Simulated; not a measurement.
## AlAs (F-43m), tetragonal deformation path

Computed with DFT PBEsol, scalar-relativistic, plane waves, PAW. Cutoff 300 eV, Γ-centred 6×6×6 k-points, Gaussian smearing of 0.05 eV. The mesh is coarse. The cutoff lies under the one recommended for these potentials. No spin polarisation. Energies are free energies at this smearing, counted from the undisturbed cell; pressure is positive in compression.

The undisturbed cell (as given, not relaxed at this level; it stands at 0.6 GPa):

```
CELL_PARAMETERS angstrom
0.00000 2.83040 2.83040
2.83040 0.00000 2.83040
2.83040 2.83040 0.00000
ATOMIC_POSITIONS crystal
Al 0.00000 0.00000 0.00000
As 0.75000 0.75000 0.75000
```

At fixed volume and fractional coordinates, lengths along (0.000, 0.000, 1.000) are scaled against those across it; ρ is that ratio over its starting value.

```
    ρ  ΔE (meV/atom) pressure (GPa) gap on the mesh (eV)
0.650              ?               ?                  0.00
0.707              ?            -3.0                  0.00
0.780          107.5            -1.3                  0.11
0.850              ?            -0.2                     ?
0.920           15.4             0.4                  0.86
0.960            3.9             0.6                  1.08
1.000            0.0             0.6                  1.33
1.050              ?             0.5                     ?
1.100           26.5             0.4                  1.00
1.200          108.9            -0.2                  0.66
1.300          247.8            -0.7                  0.02
1.414          433.5            -1.1                  0.00
1.500          550.3            -2.0                  0.00
```

Where the gap reads zero the k-mesh, chosen for the insulator, is on the coarse side.

Question: Give the withheld values.

Answer: ΔE (meV/atom) at ρ = 0.650: 258.0; pressure (GPa) at ρ = 0.650: -4.7; ΔE (meV/atom) at ρ = 0.707: 185.3; ΔE (meV/atom) at ρ = 0.850: 52.3; gap on the mesh (eV) at ρ = 0.850: 0.53; ΔE (meV/atom) at ρ = 1.050: 6.7; gap on the mesh (eV) at ρ = 1.050: 1.17.

Cost: 13 runs of about 0.35 core-minutes in all, on Intel Xeon Processor @ 2.70GHz (shared hosts).